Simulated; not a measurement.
# Sr3SnO under changes of volume

One of the cells (26.844 Å³/atom); the others are scaled copies at fixed shape and fractional positions:

```
Sn Sr O
1.0
     5.12000    0.00000    0.00000
     0.00000    5.12000    0.00000
     0.00000    0.00000    5.12000
Sn Sr O
1 3 1
Direct
  0.00000 0.00000 0.00000
  0.50000 0.50000 0.00000
  0.50000 0.00000 0.50000
  0.00000 0.50000 0.50000
  0.50000 0.50000 0.50000
```

| Property | Result |
| --- | --- |
| Program | unnamed code |
| Functional | PBEsol |
| Potentials or basis | built-in PAW |
| Cutoff | 420 eV (not typed: the program's choice for these potentials) |
| k mesh | 5 × 5 × 5 |
| Occupations | fermi-dirac, width 0.05 eV |
| Spin | no spin polarisation |

```tsv
volume (Å³/atom)	energy over the lowest point (meV/atom)	pressure (GPa)
25.233	8.24	2.4
25.770	2.26	1.2
26.307	0.00	0.1
26.844	1.13	-0.8
27.380	5.29	-1.7
27.917	?	?
28.454	21.53	-3.1
```

Question: What does the run at 27.917 Å³/atom give?

Answer: Energy over the lowest point 12.21 meV/atom; pressure -2.4 GPa.

Worked out: A Birch-Murnaghan fit of order 3 (a polynomial in V^(-2/3)) to the other rows has its minimum at 26.39 Å³/atom with B0 = V·E''(V) = 49 GPa and B' = 4.2. It gives 12.18 meV/atom at 27.917 Å³/atom, against the run's 12.21, and -dE/dV = -2.4 GPa, against -2.4.

Energies are extrapolated to zero smearing.

Caveats: the PAW data sets come from PBE, with cores solved anew for the run's functional, which leaves a small shift of forces and pressure.

Timing: 7 timed runs behind this (PBEsol single point; inputs of 5 atoms) needed 1.8 to 2.4 s of wall time each (median 1.9 s), on 2 threads of Arm Neoverse V1. Launch command: `dft run input.yaml --threads 2 --pin off --max-ram 5120MiB --backend cpu --events-out ev --progress --plain --runs-dir out`. The hosts were shared, so the times are rough. The program was a development build.
